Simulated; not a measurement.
Runs of the program on LuSb. The structure is cubic, space group Fm-3m (No. 225). The conventional cell has a = 6.079 Å, b = 6.079 Å, c = 6.079 Å, α = 90.00°, β = 90.00°, γ = 90.00°. Lu (site symmetry m-3m) is surrounded by 6 Sb at 3.04 Å. Sb (site symmetry m-3m) has 6 Lu at 3.04 Å as nearest neighbours. The cell is a database's computed one.

```csv
task,level,spin,cell,points for each segment of the path,gap on the mesh (eV),pressure (GPa),relaxed volume (Å³/atom)
relaxation of cell and atoms,B3LYP,off,relaxed,-,-,0.0,29.21
single point,HSE06,"SOC, no magnetisation",as given,-,none,0.1,-
band structure,HSE03,off,as given,4,none,(a),-
relaxation of cell and atoms,PBEsol0,off,relaxed,-,-,0.0,27.32
```

Alike in all rows: potentials or basis built-in PAW; k mesh 4 × 4 × 4; cutoff (eV) 420; smearing fermi-dirac 0.05 eV; the mesh is coarse, so values aren't converged.

**Question.** Estimate the missing entries.

**Answer.** (a) 0.4.

Caveats: all runs use coarse meshes; the PAW data sets come from PBE, with cores solved anew for the run's functional, which leaves a small shift of forces and pressure; the plane-wave basis is chosen anew once the cell has moved, so the energies of steps on either side of that aren't comparable (some runs); the thresholds are loose for stress (some runs); spin-orbit coupling is left out, which moves the levels of the heavy elements (some runs).

A k mesh can miss the band edges, and rows without SOC leave out spin-orbit coupling on Lu, Sb.

A gap of «none» marks a metal or a gap under the smearing width.

Wall-clock times with 2 atoms in the input: PBEsol0 cell relaxation, 38 s; B3LYP cell relaxation, 39 s; HSE03 band structure, 98 s; HSE06 single point with spin-orbit coupling, 1.7 min. They ran on 2 threads of Intel Xeon 6975P-C (Granite Rapids) or Intel Xeon Platinum 8488C (Sapphire Rapids). Each time covers all that its run computed. The hosts were shared with other jobs. The program was a development build.
